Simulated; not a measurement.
# AlFe on a mismatched substrate

Computed with DFT PBE, scalar-relativistic, plane waves, PAW. Run with 420 eV cutoff, 18×18×18 k-mesh, Gaussian smearing of 0.10 eV, collinear spin.

Starting point, cell and atoms relaxed:

```xyz
2
Lattice="2.8743 0.0000 0.0000 0.0000 2.8743 0.0000 0.0000 0.0000 2.8743" Properties=species:S:1:pos:R:3 pbc="T T T"
Al    0.0000    0.0000    0.0000
Fe    1.4372    1.4372    1.4372
```

The a-b plane is strained alike in both directions, as on a substrate, while c and the atoms relax within the symmetry that the strain leaves. Stress is positive in compression; energies are free energies at the smearing used, per atom. In a metal the modulus and the response of c depend on the k mesh and the smearing, and in simple metals such as Al they can be off by tens of per cent.

```csv
strain (%),c (Å),σ in plane (GPa),ΔE (meV/atom)
-3.0,2.9792,7.86,17.16
-2.0,2.9420,5.13,7.51
-1.0,2.9076,2.50,1.86
+0.0,2.8743,0.07,0.00
+1.0,2.8441,-2.24,1.66
+2.0,2.8141,-4.28,6.51
+3.0,2.7846,-6.04,14.18
```

Get the biaxial modulus twice, from the stresses and from the energies of the innermost pair.

From stress: M = −Δσ/Δε = (2.50 − (-2.24)) / 0.020 = 237 GPa. Two in-plane directions each store σε/2, so the energy density is Mε²: M = (mean ΔE)/(V ε²) = 1.76 meV / (11.874 Å³ × 0.010²) × 0.16022 GPa Å³/meV = 237 GPa. The two agree.

How well does Mε², with M from the stresses, predict the outermost points?

15.8 meV predicted against 17.2 computed at -3.0 %; 15.8 meV predicted against 14.2 computed at +3.0 %. Compression costs more than stretching, the usual sign of bonds that stiffen as they shorten.

How does c respond, and up to what thickness can a film with 1 % or 2 % misfit stay coherent on a thick substrate?

c answers with ε_c = −1.10 ε. In an isotropic solid that ratio is 2ν/(1 − ν), so ν = r/(2 + r) = 0.36. A film of thickness h stores Mε²h per area, 23.7 mJ/m² per nm at 1 %. The Matthews–Blakeslee balance for pure edge misfit dislocations, h = b/(8πf(1 + ν)) × (ln(h/b) + 1), with b taken as the in-plane vector a = 2.87 Å, solved by iteration, gives 2.7 nm at f = 1 % and 0.9 nm at 2 %. This is an isotropic estimate in which the moduli cancel; the real Burgers vector, glide system, anisotropy and slow kinetics can shift it by a factor of a few, mostly upward.

Wall-clock times with 2 atoms in the input, where recorded: PBE single point, 14 s; PBE cell relaxation (6 runs), 2.1 to 3.5 min each. They ran on one thread of Arm Neoverse V1. Launch command: `dft run input.yaml --threads 1 --pin off --max-ram 2560MiB --backend cpu --events-out ev --progress --plain --runs-dir out`. This isn't a like-for-like benchmark. The hosts were shared with other jobs. The program was a development build.
